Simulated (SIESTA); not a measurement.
MnAu in SIESTA: convergence with basis size

Input of the first run (basis size SZ); the others differ in this setting and in those tied to it:

MnAu.fdf

```
SystemName                      MnAu
SystemLabel                     MnAu
NumberOfSpecies                 2
NumberOfAtoms                   2
%block ChemicalSpeciesLabel
  1  79 Au
  2  25 Mn
%endblock ChemicalSpeciesLabel

LatticeConstant                 1.0 Ang
%block LatticeVectors
     3.2077580700     0.0000000000     0.0000000000
     0.0000000000     3.2077580700     0.0000000000
     0.0000000000     0.0000000000     3.2077580700
%endblock LatticeVectors
AtomicCoordinatesFormat         Fractional
%block AtomicCoordinatesAndAtomicSpecies
    -0.0006420000    -0.0036180000    -0.0215510000  1  Au
     0.5004550000     0.5144430000     0.4986280000  2  Mn
%endblock AtomicCoordinatesAndAtomicSpecies

%block kgrid.MonkhorstPack
    6   0   0  0.0
    0   6   0  0.0
    0   0   6  0.0
%endblock kgrid.MonkhorstPack
XC.Functional                   LDA
XC.Authors                      PW92
PAO.BasisSize                   SZ
PAO.EnergyShift                 0.003 Ry
Mesh.Cutoff                     800 Ry
Spin                            polarized
%block DM.InitSpin
    1   0.000
    2   4.000
%endblock DM.InitSpin
OccupationFunction              FD
ElectronicTemperature           0.05 eV
MaxSCFIterations                200
SCF.MustConverge                false
SCF.Mixer.Method                Pulay
SCF.Mixer.Weight                0.1
SCF.Mixer.History               10
SCF.DM.Tolerance                5.0e-05
SCF.H.Tolerance                 1.0e-03 eV
WriteForces                     true
Charge.Mulliken                 end
```

Potentials or basis: PseudoDojo 0.4 standard (LDA files), SZ (energy shift 0.003 Ry).

Run with:

```sh
$ siesta < MnAu.fdf > MnAu.out 2>&1
```

The cell isn't the ideal one: atoms moved at random, drawn with an rms of 0.05 Å.

The cell comes from a database or a generator and needn't be the stable form of this composition.

Hardware: 1 thread of Arm Neoverse V1, with other jobs on the host.

```
basis size  energy less the tightest run, at zero smearing (meV/atom)  pressure (GPa)  largest force (eV/Å)  largest site moment (μB)  SCF cycles  CPU time (s)  peak memory (GiB)
        SZ                                                    4831.98            9.97                 0.346                      3.81          13            20               0.22
       SZP                                                     378.71          -11.21                 0.335                      4.18          14            54               0.28
        DZ                                                     609.36          -15.76                 0.390                      4.02          15            37               0.25
       DZP                                                      96.78          -10.33                 0.335                      4.13          15            81               0.31
      DZDP                                                      39.91          -10.79                 0.353                      4.07          14           110               0.34
       TZP                                                      64.91          -10.52                 0.312                      4.11          14           110               0.34
      TZDP                                                      15.36          -10.43                 0.333                      4.06          15           160               0.37
      TZTP                                                       0.00          -10.71                 0.331                      4.06          14           210               0.42
```

Against the tightest run, the largest force stays within 0.005 eV/Å from TZDP on; the largest site moment stays within 0.02 μB from TZDP on. Not settled before the last step: the energy (to 1 meV/atom), the pressure (to 0.1 GPa). The tightest run that finished is the yardstick and may itself not be fully converged.

Caveat, for the tightest run too: short orbitals over semicore shells can move pressures by several GPa; the basis of atomic orbitals isn't converged, which shifts pressures, moduli and gaps. Spin-orbit coupling is left out, which matters for the levels of Au.
